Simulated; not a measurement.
Wires are cut from relaxed bulk WO2 (P4_2/mnm, 11.24 Å³/atom, gap on the mesh 0.00 eV); atoms and period are relaxed, and energies count from that bulk.

Theory: DFT PBE, scalar-relativistic, plane waves, PAW.

Cutoff 420 eV, Gaussian smearing of 0.05 eV, energies at zero smearing, symmetry of each start kept, no spin polarisation.

```csv
start,atoms,k mesh,excess energy (eV per host atom),line energy (eV/Å),period (Å),gap on the mesh (eV)
"[001] wire, 27 host atoms a period",27,1×1×20,0.338,3.356,2.715,0
"[001] wire, 30 host atoms a period",30,1×1×20,0.327,3.616,2.712,0
```

Spin-orbit coupling is left out, which matters for the bands of heavy elements. Spin polarisation was left out, and a magnetic state may lie lower.

Each run keeps its start's symmetry and one magnetic start, so lower states can exist.

Cost: 2 runs of about 48 core-minutes in all, on AMD EPYC 9R45 (Zen 5) (shared hosts).